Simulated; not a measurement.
Zr2S4N: single point with PBE

Zr2S4N, a slab with vacuum:

```xyz
14
Lattice="7.2600 0.0000 0.0000 -3.6300 6.2873 0.0000 0.0000 0.0000 22.0156" Properties=species:S:1:pos:R:3 pbc="T T T"
S     1.8150    1.0479    8.0000
S     0.0000    4.1916    8.0000
S     5.4450    1.0479    8.0000
S     3.6300    4.1916    8.0000
Zr    0.0000    0.0000    9.4578
Zr   -1.8150    3.1437    9.4578
Zr    3.6300    0.0000    9.4578
Zr    1.8150    3.1437    9.4578
S     0.0000    2.0958   10.9156
S    -1.8150    5.2395   10.9156
S     3.6300    2.0958   10.9156
S     1.8150    5.2395   10.9156
N     3.6300    5.2395   12.8756
N     3.6300    5.2395   13.9756
```

The cell isn't the ideal one: N2 (upright) over a bridge site of the (0 0 1) slab of ZrS2, cut from the database cell, not relaxed.

```json
{
  "Program": "unnamed code",
  "Task": "single point",
  "Functional": "PBE",
  "Potentials or basis": "built-in PAW",
  "Cutoff": "420 eV (not typed: the program's choice for these potentials)",
  "k mesh": "4 × 4 × 1",
  "Occupations": "fermi-dirac, width 0.05 eV",
  "Spin": "no spin polarisation"
}
```

```json
{
  "Largest force": "0.811 eV/Å",
  "Band gap on the k mesh": "1.06 eV, direct",
  "Work function of the upper face": "5.89 eV",
  "Work function of the lower face": "5.87 eV",
  "Dipole across the slab": "-0.006 e·Å"
}
```

Forces in eV/Å, atoms in the order of the input:
```
S   -0.012  0.003 -0.181
S    0.000 -0.030 -0.204
S    0.012  0.003 -0.181
S    0.000 -0.001 -0.158
Zr   0.000  0.017 -0.193
Zr   0.014  0.069 -0.035
Zr   0.000 -0.044 -0.013
Zr  -0.014  0.069 -0.035
S    0.000 -0.006  0.215
S    0.427  0.003 -0.364
S    0.000  0.001  0.222
S   -0.427  0.003 -0.364
N    0.000 -0.108  0.481
N    0.000  0.021  0.811
```

Levels at points of the mesh, in eV from the valence-band top:
```
            k point  band 50  band 51  band 52  band 53  band 54  band 55  band 56  band 57
 (0.00, 0.00, 0.00)    -0.93    -0.69    -0.01     0.00     1.06     1.07     1.11     1.69
(0.00, -0.50, 0.00)    -0.87    -0.86    -0.52    -0.37     1.46     1.47     2.26     2.29
(-0.50, 0.00, 0.00)    -0.86    -0.84    -0.53    -0.50     1.46     1.49     2.27     2.29
```

Wall time 14 s on 4 threads of Arm Neoverse V1, on a shared host, peak memory 1.8 GiB.
